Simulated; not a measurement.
InP$_{3}$: rigid cleavage

Method: DFT r2SCAN, scalar-relativistic, plane waves, PAW. Cutoff 500 eV, Γ-centred 7×7×4 k-points, Gaussian smearing of 0.15 eV. No spin polarisation. Energies are free energies at this smearing, counted from the undisturbed cell; pressure is positive in compression.

Zero of the scan (relaxed at this level; with this scan's settings it stands at -0.1 GPa; it needn't be the usual structure):

```
In P
1.0
     3.74150   -2.16016   -3.36925
     0.00000    4.32031   -3.36925
     7.48300    4.32031    6.73850
In P
4 12
Cartesian
  9.3537 5.4004 1.0470
  5.6122 3.2402 -2.3222
  1.8707 1.0801 -1.0470
  5.6122 3.2402 2.3222
  3.9420 -0.1158 -2.2194
  7.6835 2.0444 1.1498
  1.8707 3.4718 -2.2194
  5.6122 5.6319 1.1498
  7.2825 4.2045 4.5191
  3.5410 2.0444 1.1498
  7.2825 6.5962 2.2194
  3.5410 4.4361 -1.1498
  3.9420 2.2759 -4.5191
  7.6835 4.4361 -1.1498
  9.3537 3.0087 2.2194
  5.6122 0.8485 -1.1498
```

The cut lies on the cell's a–b face, a (1 0 1) plane (indices in the standard cell, whose axes needn't be the Cartesian ones shown) of area 29.95 Å², between layers 2.51 Å apart. Vector c is lengthened by d along the normal with the atoms' Cartesian places fixed: one unrelaxed cut a cell. The cell is metallic on the mesh throughout.

```
d (Å) energy (J/m²)
 0.00           0.00
 0.50           0.34
 1.00           0.76
 3.00           1.26
```

Cost: 4 runs of about 13 core-minutes in all, on Intel Xeon Platinum 8375C (Ice Lake) (shared hosts).